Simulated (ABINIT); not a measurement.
Runs of ABINIT 10.8.3 (patched build) on K2S. The structure is cubic, space group Fm-3m (No. 225). Conventional cell: a = 7.414 Å, b = 7.414 Å, c = 7.414 Å, α = 90.00°, β = 90.00°, γ = 90.00°. K (site symmetry -43m) has 4 S at 3.21 Å as nearest neighbours. S (site symmetry m-3m) is surrounded by 8 K at 3.21 Å. The cell is a database's computed one.

| task | level | potentials or basis | cutoff (eV) | fine-grid cutoff | gap on the mesh (eV) | pressure (GPa) |
| --- | --- | --- | --- | --- | --- | --- |
| single point | PBEsol | PseudoDojo NC SR PBEsol v0.4.1 standard | 1007 | - | 2.27 | -0.6 |
| band structure | r2SCAN | JTH PAW PBE v2.0 | 653 | 1251.72 eV | 2.75 | 0.0 |
| band structure | PBEsol | PseudoDojo NC SR PBEsol v0.4.1 standard | 1007 | - | 2.27 | -0.6 |
| band structure | LDA | JTH PAW LDA v2.0 | 544 | 1088.46 eV | 2.09 | (a) |

Alike in all rows: no spin polarisation; cell as given; k mesh 6 × 6 × 6; smearing fermi-dirac 0.05 eV.

Problem. Estimate the missing entries.

Solution. (a) -1.7.

Caveats: the PAW data sets were made with another functional, which shifts forces and pressure a little (some runs).

A k mesh can miss the band edges.

Wall times with 3 atoms in the input: PBEsol single point, 25 s; LDA band structure, 38 s; PBEsol band structure, 2.7 min; r2SCAN band structure, 2.9 min. They ran on 4 MPI ranks of Arm Neoverse V2. Launch command: `mpirun --bind-to none -np 4 abinit run.abi > log 2>&1`. Each time covers all that its run computed. The hosts were shared with other jobs, which can slow a run.
